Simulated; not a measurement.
## CsLi₂Br₃: input, output and frames of a trajectory

Method: DFT PBEsol, scalar-relativistic, plane waves, PAW. Cutoff 420 eV, shifted (0.5, 0.5, 0.0 steps) 2×2×1 k-points, Fermi–Dirac smearing of 0.069 eV. The mesh is coarse. No spin polarisation.

18 atoms, starting at 1.02 times the perfect crystal's volume (space group Immm, the cell as given, not relaxed at this level); constant energy, velocities drawn at 800 K, fixed cell; 66 steps of 1.5 fs. The run is short and not equilibrated.

The calculation finished and met its thresholds.

Command:
```bash
dft run input.yaml --threads 4 --pin off --max-ram 5120MiB --backend cpu --events-out ev --progress --plain --runs-dir out
```

Input:
```yaml
crystal:
  lattice:
    - [-4.6945343284, -5.6816380801, 0.0]
    - [-2.3472671642, -2.84081904, 6.6570075402]
    - [-9.3890686569, 5.6816380801, 0.0]
  atoms:
    - { symbol: Cs, position: [0.5, 0.0, 0.5] }
    - { symbol: Cs, position: [0.1666666667, 0.0, 0.1666666667] }
    - { symbol: Cs, position: [0.8333333333, 0.0, 0.8333333333] }
    - { symbol: Li, position: [0.19134495, 0.6173101, 0.5] }
    - { symbol: Li, position: [0.8580116167, 0.6173101, 0.1666666667] }
    - { symbol: Li, position: [0.5246782833, 0.6173101, 0.8333333333] }
    - { symbol: Li, position: [0.1419883833, 0.3826899, 0.8333333333] }
    - { symbol: Li, position: [0.80865505, 0.3826899, 0.5] }
    - { symbol: Li, position: [0.4753217167, 0.3826899, 0.1666666667] }
    - { symbol: Br, position: [0.8875765967, 0.55818014, 0.6666666667] }
    - { symbol: Br, position: [0.5542432633, 0.55818014, 0.3333333333] }
    - { symbol: Br, position: [0.22090993, 0.55818014, 1.0] }
    - { symbol: Br, position: [0.4457567367, 0.44181986, 0.6666666667] }
    - { symbol: Br, position: [0.1124234033, 0.44181986, 0.3333333333] }
    - { symbol: Br, position: [0.77909007, 0.44181986, 0.0] }
    - { symbol: Br, position: [0.3333333333, 0.0, 0.8333333333] }
    - { symbol: Br, position: [1.0, 0.0, 0.5] }
    - { symbol: Br, position: [0.6666666667, 0.0, 0.1666666667] }
basis:
  ecutwfc: 420
kpoints:
  mp_grid: { grid: [2, 2, 1], shift: [0.5, 0.5, 0.0] }
hamiltonian:
  xc: pbesol
scf:
  occupations: { method: fermi_dirac, width: 0.0689 }
  lower_state_search: "off"
  convergence: { dr2_threshold: 1.0e-07 }
output:
  forces: true
  stress: true
md:
  timestep: 1.5
  n_steps: 66
  ensemble: nve
  temperature: 800.0
  initial_velocities: maxwell_boltzmann
  seed: 44395
```

Output (its end):
```
...
Free energy (F): -42631.861057 eV
Harris-Foulkes:  -42631.861056 eV  (|F-HF|=1.18e-8)
Internal energy: -42631.861057 eV  (E = F + TS)
E sigma→0 (E₀):  -42631.861057 eV
Fermi energy:    4.158249 eV
--- Per-component energies (eV) ---
  E_band       = -858.279987
  E_kinetic    = 1765.260645
  E_local      = -3543.637496  (includes V_loc(G=0)·N_el)
  E_nonlocal   = 530.339993
  E_hartree    = 1017.267072
  E_xc         = -2942.576767
  E_vxc        = -1404.519979  (∫ρ·V_xc dr)
  E_paw        = -34893.467636  (= ΣΔE_a)
  E_vpaw       = -240.256965  (= ΣTr[D̂ρ^β])
  E_aug_tail   = 0.000077  (compensation charges beyond the density's cutoff)
  E_ewald      = -4566.309858
  E_core_change = 1.262913  (= ΣΔE_core)
  E_smearing   = -0.000000  (= −TS)
  E_closure    = 0.000000  (closes the sum)
  Σ components = -42631.861057   (vs F -42631.861057, Δ=0.00e0)
--- Forces (eV/Å), atoms counted from 1 ---
  atom   1  Cs    -0.09942068    -0.02724572     0.20670689
  atom   2  Cs     0.01386420     0.01310311    -0.42287852
  atom   3  Cs    -0.07121043    -0.07446398     0.03059429
  atom   4  Li     0.02462247    -0.02510946    -0.01541456
  atom   5  Li    -0.03625596     0.09492962    -0.06178765
  atom   6  Li    -0.05412813     0.05279475    -1.02182902
  atom   7  Li    -0.10863622     0.04550436    -0.07866744
  atom   8  Li     0.02999184    -0.31376951     0.05869977
  atom   9  Li     0.46788366    -0.06216776    -0.06093373
  atom  10  Br    -0.41422900     0.16294246     0.15427282
  atom  11  Br     0.45387212    -0.27247205     0.02068277
  atom  12  Br     0.28184477    -0.08359868    -0.22912048
  atom  13  Br    -0.48136645     0.93364161     0.01830778
  atom  14  Br     0.29433235    -0.53024091    -0.11939828
  atom  15  Br    -0.14320012    -0.29831875     0.15389244
  atom  16  Br     0.16708915     0.07340662     1.01635906
  atom  17  Br     0.02249685    -0.05965131    -0.27373474
  atom  18  Br    -0.34755274     0.37075819     0.62429704
  max |Σ_I F_I| component: 4.85e-5 eV/Å
--- Stress (GPa, compression-positive) ---
       -0.307492      -0.146422       0.182819
       -0.146422      -0.215140      -0.113169
        0.182818      -0.113169       0.398417
  P = ⅓ Tr σ = -0.0414 GPa (-0.414 kbar)
--- MD trajectory: 66 steps, t = 0.0 → 99.0 fs ---
  final state: T = 311.9 K   F+E_penalty+E_count = -42631.86105650 eV   E_kin = 0.685330 eV
  conserved energy: peak-to-peak 7.609e-4 eV (4.227e-5 eV/atom) over 99.0 fs
```

Frames along the run (Å, eV/Å; dE is the potential energy from the first frame):

```xyz
18
Lattice="-4.695 -5.682 0.000 -2.347 -2.841 6.657 -9.389 5.682 0.000" Properties=species:S:1:pos:R:3:forces:R:3 pbc="T T T" time_fs=0.00 dE_eV=0.0000 T_K=800
Cs   -7.042    0.000    0.000    0.000    0.000    0.000
Cs   -2.347    0.000    0.000    0.000    0.000    0.000
Cs  -11.736    0.000    0.000    0.000    0.000    0.000
Li   -7.042    0.000    4.109    0.000    0.000   -0.011
Li   -7.042   -5.682    4.109    0.000    0.000   -0.011
Li  -11.736    0.000    4.109    0.000    0.000   -0.011
Li   -9.389    2.841    2.548    0.000    0.000    0.011
Li   -9.389   -2.841    2.548    0.000    0.000    0.011
Li   -4.695   -2.841    2.548    0.000    0.000    0.011
Br  -11.736   -2.841    3.716    0.000   -0.001    0.016
Br   -7.042   -2.841    3.716    0.000   -0.001    0.016
Br  -11.736    2.841    3.716    0.000   -0.002    0.016
Br   -9.389    0.000    2.941    0.000    0.002   -0.016
Br   -4.695    0.000    2.941    0.000    0.001   -0.016
Br   -4.695   -5.682    2.941    0.000    0.001   -0.016
Br   -9.389    2.841    0.000    0.000    0.000    0.000
Br   -9.389   -2.841    0.000    0.000    0.000    0.000
Br   -4.695   -2.841    0.000    0.000    0.000    0.000
18
Lattice="-4.695 -5.682 0.000 -2.347 -2.841 6.657 -9.389 5.682 0.000" Properties=species:S:1:pos:R:3:forces:R:3 pbc="T T T" time_fs=9.00 dE_eV=0.1254 T_K=743
Cs   -7.036    0.000   -0.024   -0.035    0.018    0.015
Cs   -2.360   -0.005    0.053    0.057   -0.021   -0.064
Cs  -11.725   -0.006    0.005   -0.008   -0.015   -0.068
Li   -7.054   -0.103    4.147    0.009    0.001   -0.057
Li   -7.111   -5.702    4.171    0.112   -0.026   -0.222
Li  -11.569   -0.120    3.916   -0.398    0.028    0.324
Li   -9.383    2.929    2.456   -0.021    0.040    0.188
Li   -9.368   -2.872    2.539   -0.054    0.009    0.040
Li   -4.631   -2.783    2.403   -0.054   -0.053    0.348
Br  -11.719   -2.819    3.708   -0.060   -0.029   -0.017
Br   -7.087   -2.823    3.719    0.168   -0.034    0.004
Br  -11.772    2.845    3.727    0.097    0.058   -0.071
Br   -9.368   -0.041    2.938    0.230    0.115   -0.156
Br   -4.721    0.042    2.950    0.001   -0.092   -0.036
Br   -4.679   -5.660    2.929   -0.042   -0.035   -0.036
Br   -9.404    2.831   -0.008    0.039   -0.010   -0.163
Br   -9.388   -2.841    0.011    0.013   -0.004   -0.030
Br   -4.648   -2.867   -0.030   -0.052    0.051    0.002
18
Lattice="-4.695 -5.682 0.000 -2.347 -2.841 6.657 -9.389 5.682 0.000" Properties=species:S:1:pos:R:3:forces:R:3 pbc="T T T" time_fs=18.00 dE_eV=0.4078 T_K=615
Cs   -7.031   -0.001   -0.048   -0.070    0.031    0.038
Cs   -2.373   -0.011    0.105    0.106   -0.023   -0.117
Cs  -11.714   -0.012    0.009   -0.013   -0.029   -0.129
Li   -7.064   -0.205    4.178    0.016    0.027   -0.087
Li   -7.168   -5.725    4.208    0.157   -0.056   -0.386
Li  -11.448   -0.236    3.758   -0.901    0.059    0.586
Li   -9.379    3.021    2.385   -0.028    0.064    0.335
Li   -9.354   -2.902    2.535   -0.112    0.029    0.046
Li   -4.574   -2.731    2.297   -0.058   -0.081    0.611
Br  -11.702   -2.798    3.701   -0.123   -0.089   -0.045
Br   -7.131   -2.805    3.722    0.304   -0.112    0.027
Br  -11.807    2.850    3.738    0.152    0.137   -0.134
Br   -9.345   -0.081    2.934    0.629    0.252   -0.339
Br   -4.748    0.083    2.958    0.004   -0.192   -0.050
Br   -4.663   -5.638    2.916   -0.064   -0.077   -0.068
Br   -9.419    2.821   -0.018    0.063   -0.015   -0.221
Br   -9.387   -2.841    0.022    0.024   -0.010   -0.064
Br   -4.601   -2.893   -0.061   -0.088    0.086   -0.003
18
Lattice="-4.695 -5.682 0.000 -2.347 -2.841 6.657 -9.389 5.682 0.000" Properties=species:S:1:pos:R:3:forces:R:3 pbc="T T T" time_fs=27.00 dE_eV=0.6019 T_K=526
Cs   -7.027   -0.001   -0.071   -0.103    0.034    0.071
Cs   -2.385   -0.016    0.157    0.136   -0.010   -0.169
Cs  -11.703   -0.018    0.012   -0.003   -0.044   -0.167
Li   -7.073   -0.304    4.200    0.010    0.110   -0.086
Li   -7.208   -5.754    4.203    0.167   -0.073   -0.398
Li  -11.424   -0.345    3.665   -0.940    0.185    0.631
Li   -9.378    3.119    2.350   -0.024    0.030    0.363
Li   -9.351   -2.929    2.536   -0.151    0.076    0.025
Li   -4.523   -2.687    2.258   -0.083   -0.095    0.625
Br  -11.686   -2.778    3.693   -0.213   -0.228   -0.055
Br   -7.171   -2.789    3.726    0.446   -0.265    0.050
Br  -11.841    2.856    3.748    0.199    0.217   -0.160
Br   -9.316   -0.119    2.927    0.647    0.375   -0.358
Br   -4.774    0.122    2.966    0.014   -0.296   -0.058
Br   -4.648   -5.617    2.903   -0.091   -0.112   -0.084
Br   -9.433    2.811   -0.030    0.069    0.000   -0.188
Br   -9.385   -2.841    0.033    0.034   -0.024   -0.107
Br   -4.556   -2.919   -0.091   -0.114    0.122    0.065
18
Lattice="-4.695 -5.682 0.000 -2.347 -2.841 6.657 -9.389 5.682 0.000" Properties=species:S:1:pos:R:3:forces:R:3 pbc="T T T" time_fs=36.00 dE_eV=0.6699 T_K=495
Cs   -7.022   -0.001   -0.094   -0.130    0.026    0.111
Cs   -2.397   -0.022    0.208    0.142    0.011   -0.227
Cs  -11.692   -0.024    0.015    0.024   -0.063   -0.174
Li   -7.081   -0.390    4.212   -0.005    0.257   -0.054
Li   -7.229   -5.791    4.154    0.165   -0.063   -0.239
Li  -11.500   -0.432    3.641   -0.432    0.496    0.501
Li   -9.380    3.221    2.355   -0.014   -0.088    0.252
Li   -9.366   -2.947    2.540   -0.148    0.147   -0.010
Li   -4.482   -2.655    2.286   -0.170   -0.106    0.379
Br  -11.673   -2.760    3.685   -0.331   -0.477   -0.045
Br   -7.208   -2.775    3.730    0.590   -0.492    0.050
Br  -11.872    2.864    3.756    0.278    0.270   -0.143
Br   -9.281   -0.152    2.916    0.170    0.433   -0.228
Br   -4.801    0.159    2.973    0.032   -0.403   -0.059
Br   -4.634   -5.598    2.889   -0.134   -0.117   -0.071
Br   -9.447    2.802   -0.043    0.067    0.045   -0.078
Br   -9.383   -2.841    0.042    0.043   -0.046   -0.155
Br   -4.511   -2.943   -0.121   -0.146    0.169    0.191
18
Lattice="-4.695 -5.682 0.000 -2.347 -2.841 6.657 -9.389 5.682 0.000" Properties=species:S:1:pos:R:3:forces:R:3 pbc="T T T" time_fs=45.00 dE_eV=0.7740 T_K=448
Cs   -7.019    0.000   -0.117   -0.147    0.012    0.151
Cs   -2.407   -0.028    0.257    0.124    0.036   -0.291
Cs  -11.681   -0.031    0.016    0.058   -0.088   -0.157
Li   -7.090   -0.447    4.218   -0.010    0.406   -0.016
Li   -7.231   -5.835    4.080    0.145   -0.012   -0.007
Li  -11.626   -0.463    3.673    0.037    0.714    0.421
Li   -9.384    3.311    2.388    0.005   -0.265    0.087
Li   -9.396   -2.948    2.542   -0.094    0.211   -0.040
Li   -4.461   -2.634    2.356   -0.322   -0.100    0.058
Br  -11.663   -2.747    3.676   -0.443   -0.628   -0.030
Br   -7.238   -2.766    3.734    0.713   -0.720    0.026
Br  -11.901    2.875    3.763    0.413    0.272   -0.085
Br   -9.244   -0.182    2.903   -0.253    0.485   -0.135
Br   -4.827    0.191    2.979    0.067   -0.504   -0.056
Br   -4.621   -5.579    2.874   -0.219   -0.071   -0.046
Br   -9.460    2.792   -0.057    0.062    0.106    0.036
Br   -9.381   -2.842    0.050    0.049   -0.068   -0.200
Br   -4.468   -2.965   -0.149   -0.184    0.214    0.284
18
Lattice="-4.695 -5.682 0.000 -2.347 -2.841 6.657 -9.389 5.682 0.000" Properties=species:S:1:pos:R:3:forces:R:3 pbc="T T T" time_fs=54.00 dE_eV=0.8835 T_K=398
Cs   -7.017    0.000   -0.139   -0.154   -0.005    0.183
Cs   -2.417   -0.033    0.305    0.090    0.061   -0.353
Cs  -11.670   -0.038    0.017    0.085   -0.116   -0.124
Li   -7.099   -0.459    4.223    0.001    0.440   -0.004
Li   -7.218   -5.880    4.004    0.099    0.076    0.196
Li  -11.749   -0.418    3.754    0.321    0.534    0.420
Li   -9.386    3.373    2.431    0.038   -0.421   -0.038
Li   -9.437   -2.927    2.540   -0.001    0.232   -0.052
Li   -4.476   -2.624    2.434   -0.466   -0.078   -0.170
Br  -11.657   -2.739    3.667   -0.557   -0.424   -0.009
Br   -7.262   -2.764    3.739    0.811   -0.824    0.003
Br  -11.925    2.889    3.769    0.547    0.222   -0.036
Br   -9.210   -0.207    2.888   -0.471    0.568   -0.105
Br   -4.852    0.219    2.985    0.121   -0.583   -0.053
Br   -4.611   -5.561    2.859   -0.349   -0.003   -0.042
Br   -9.472    2.784   -0.071    0.057    0.160    0.099
Br   -9.379   -2.844    0.056    0.050   -0.083   -0.236
Br   -4.427   -2.985   -0.174   -0.221    0.245    0.321
18
Lattice="-4.695 -5.682 0.000 -2.347 -2.841 6.657 -9.389 5.682 0.000" Properties=species:S:1:pos:R:3:forces:R:3 pbc="T T T" time_fs=63.00 dE_eV=0.9246 T_K=380
Cs   -7.015    0.000   -0.159   -0.150   -0.022    0.203
Cs   -2.426   -0.038    0.350    0.054    0.080   -0.401
Cs  -11.658   -0.046    0.016    0.092   -0.138   -0.082
Li   -7.108   -0.424    4.226    0.027    0.323   -0.025
Li   -7.193   -5.916    3.949    0.040    0.175    0.321
Li  -11.837   -0.314    3.882    0.452    0.189    0.368
Li   -9.385    3.387    2.471    0.076   -0.455   -0.087
Li   -9.478   -2.879    2.533    0.102    0.194   -0.044
Li   -4.543   -2.624    2.495   -0.474   -0.060   -0.223
Br  -11.656   -2.736    3.657   -0.679   -0.074    0.045
Br   -7.278   -2.770    3.744    0.883   -0.759   -0.007
Br  -11.945    2.904    3.775    0.564    0.140   -0.065
Br   -9.180   -0.226    2.873   -0.574    0.661   -0.102
Br   -4.877    0.241    2.991    0.181   -0.626   -0.056
Br   -4.604   -5.543    2.843   -0.444   -0.006   -0.057
Br   -9.484    2.777   -0.084    0.061    0.195    0.138
Br   -9.375   -2.846    0.060    0.046   -0.086   -0.261
Br   -4.388   -3.003   -0.196   -0.256    0.269    0.334
18
Lattice="-4.695 -5.682 0.000 -2.347 -2.841 6.657 -9.389 5.682 0.000" Properties=species:S:1:pos:R:3:forces:R:3 pbc="T T T" time_fs=72.00 dE_eV=0.9076 T_K=387
Cs   -7.014    0.001   -0.179   -0.136   -0.037    0.213
Cs   -2.435   -0.042    0.394    0.026    0.088   -0.429
Cs  -11.646   -0.055    0.016    0.073   -0.145   -0.035
Li   -7.114   -0.352    4.227    0.059    0.154   -0.055
Li   -7.164   -5.932    3.930   -0.003    0.242    0.359
Li  -11.877   -0.188    4.049    0.371   -0.022    0.093
Li   -9.375    3.352    2.501    0.091   -0.348   -0.076
Li   -9.508   -2.810    2.520    0.172    0.105   -0.019
Li   -4.661   -2.630    2.531   -0.317   -0.057   -0.142
Br  -11.662   -2.733    3.649   -0.747    0.148    0.113
Br   -7.285   -2.783    3.748    0.915   -0.607   -0.018
Br  -11.959    2.921    3.779    0.454    0.054   -0.158
Br   -9.156   -0.239    2.856   -0.613    0.749   -0.099
Br   -4.899    0.256    2.996    0.228   -0.633   -0.068
Br   -4.601   -5.526    2.827   -0.402   -0.116   -0.028
Br   -9.495    2.772   -0.096    0.082    0.210    0.272
Br   -9.372   -2.849    0.061    0.039   -0.080   -0.276
Br   -4.352   -3.019   -0.215   -0.291    0.295    0.353
18
Lattice="-4.695 -5.682 0.000 -2.347 -2.841 6.657 -9.389 5.682 0.000" Properties=species:S:1:pos:R:3:forces:R:3 pbc="T T T" time_fs=81.00 dE_eV=0.9334 T_K=375
Cs   -7.014    0.001   -0.197   -0.117   -0.047    0.215
Cs   -2.444   -0.046    0.434    0.009    0.080   -0.435
Cs  -11.633   -0.064    0.015    0.032   -0.132    0.004
Li   -7.114   -0.262    4.221    0.082    0.033   -0.068
Li   -7.135   -5.923    3.951   -0.020    0.242    0.307
Li  -11.875   -0.062    4.224    0.175   -0.074   -0.505
Li   -9.355    3.279    2.523    0.061   -0.181   -0.049
Li   -9.519   -2.730    2.506    0.175   -0.022    0.017
Li   -4.814   -2.642    2.552   -0.089   -0.063   -0.042
Br  -11.675   -2.730    3.641   -0.716    0.218    0.156
Br   -7.283   -2.802    3.753    0.877   -0.460   -0.036
Br  -11.968    2.939    3.783    0.335   -0.014   -0.230
Br   -9.138   -0.245    2.839   -0.600    0.831   -0.081
Br   -4.919    0.266    3.000    0.254   -0.614   -0.083
Br   -4.602   -5.509    2.811   -0.284   -0.242    0.051
Br   -9.506    2.769   -0.105    0.117    0.195    0.667
Br   -9.368   -2.853    0.059    0.030   -0.073   -0.284
Br   -4.318   -3.031   -0.230   -0.322    0.326    0.396
18
Lattice="-4.695 -5.682 0.000 -2.347 -2.841 6.657 -9.389 5.682 0.000" Properties=species:S:1:pos:R:3:forces:R:3 pbc="T T T" time_fs=90.00 dE_eV=1.0369 T_K=328
Cs   -7.015    0.000   -0.213   -0.102   -0.046    0.212
Cs   -2.453   -0.050    0.473    0.006    0.054   -0.429
Cs  -11.620   -0.075    0.014   -0.020   -0.105    0.027
Li   -7.104   -0.168    4.208    0.075   -0.020   -0.054
Li   -7.108   -5.886    4.005   -0.025    0.179    0.164
Li  -11.854    0.056    4.341    0.025   -0.010   -1.128
Li   -9.329    3.184    2.540   -0.013   -0.040   -0.044
Li   -9.510   -2.653    2.494    0.115   -0.175    0.048
Li   -4.977   -2.662    2.567    0.167   -0.067   -0.004
Br  -11.696   -2.724    3.635   -0.592    0.205    0.164
Br   -7.273   -2.826    3.757    0.731   -0.350   -0.036
Br  -11.975    2.956    3.784    0.281   -0.058   -0.246
Br   -9.125   -0.242    2.820   -0.547    0.902   -0.040
Br   -4.937    0.269    3.004    0.270   -0.579   -0.099
Br   -4.606   -5.495    2.795   -0.196   -0.305    0.119
Br   -9.515    2.768   -0.107    0.146    0.126    1.150
Br   -9.363   -2.858    0.055    0.023   -0.067   -0.285
Br   -4.288   -3.040   -0.242   -0.343    0.355    0.482
18
Lattice="-4.695 -5.682 0.000 -2.347 -2.841 6.657 -9.389 5.682 0.000" Properties=species:S:1:pos:R:3:forces:R:3 pbc="T T T" time_fs=99.00 dE_eV=1.0731 T_K=312
Cs   -7.016    0.000   -0.229   -0.099   -0.027    0.207
Cs   -2.461   -0.053    0.508    0.014    0.013   -0.423
Cs  -11.607   -0.086    0.013   -0.071   -0.074    0.031
Li   -7.087   -0.076    4.189    0.025   -0.025   -0.015
Li   -7.084   -5.829    4.077   -0.036    0.095   -0.062
Li  -11.829    0.172    4.338   -0.054    0.053   -1.022
Li   -9.304    3.085    2.550   -0.109    0.046   -0.079
Li   -9.489   -2.595    2.486    0.030   -0.314    0.059
Li   -5.121   -2.689    2.581    0.468   -0.062   -0.061
Br  -11.722   -2.716    3.630   -0.414    0.163    0.154
Br   -7.255   -2.853    3.761    0.454   -0.272    0.021
Br  -11.978    2.973    3.783    0.282   -0.084   -0.229
Br   -9.118   -0.231    2.802   -0.481    0.934    0.018
Br   -4.952    0.267    3.006    0.294   -0.530   -0.119
Br   -4.611   -5.483    2.780   -0.143   -0.298    0.154
Br   -9.523    2.768   -0.098    0.167    0.073    1.016
Br   -9.359   -2.863    0.048    0.022   -0.060   -0.274
Br   -4.261   -3.046   -0.248   -0.348    0.371    0.624
```

Wall times with 18 atoms in the input: PBEsol single point, 1.8 s; PBEsol dynamics run, 65 s. They ran on 4 threads (processor not recorded). The times give a sense of scale, and aren't a controlled comparison. The program was a development build.
